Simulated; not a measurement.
MnSe:

```xyz
2
Lattice="0.0000 2.9100 2.9100 2.9100 0.0000 2.9100 2.9100 2.9100 0.0000" Properties=species:S:1:pos:R:3 pbc="T T T"
Se    4.3650    4.3650    4.3650
Mn    0.0000    0.0000    0.0000
```

Base run:

| Item | Value |
| --- | --- |
| Program | unnamed code |
| Functional | PBEsol |
| Potentials or basis | all-electron LAPW, scalar-relativistic |
| Cutoff | 285 eV |
| Density cutoff | 1142 eV |
| Basis error allowed | 0.001 eV/atom |
| k mesh | 8 × 8 × 8 |
| Occupations | fermi-dirac, width 0.05 eV |
| Spin | collinear spin, ferromagnetic start |
| Starting moments | [0.0, 4.0] μB |

Its results: pressure -0.3 GPa; net moment 4.87 μB per cell; site moments Se +0.10; Mn +4.35 μB.

Task: After a change of settings the same cell gave: pressure 0.3 GPa; net moment 4.87 μB per cell; site moments Se +0.11; Mn +4.34 μB. Which change was it?
A. functional from PBEsol to LDA
B. hubbard terms from none to Mn d U = 8 eV
C. potentials or basis from all-electron LAPW, scalar-relativistic to all-electron LAPW, non-relativistic
D. k mesh from 8 × 8 × 8 to 6 × 6 × 6

Result: C.

Caveats: a cell with one magnetic atom can't hold antiferromagnetic order, which such compounds often take; relativity is left out, which matters for the heavier elements (some runs).

Not every run made on this cell is shown here.

Time and hardware: 11 timed runs behind this (inputs of 2 atoms) took 6.1 to 53 s of wall time each (median 26 s), on 2 threads of various AMD EPYC, Arm Neoverse and Intel Xeon processors. For example: LDA band structure, 26 s; PBEsol band structure (5 runs), 6.1 to 53 s each. The times give a sense of scale, and aren't a controlled comparison. The hosts were shared, and the program was a development build.
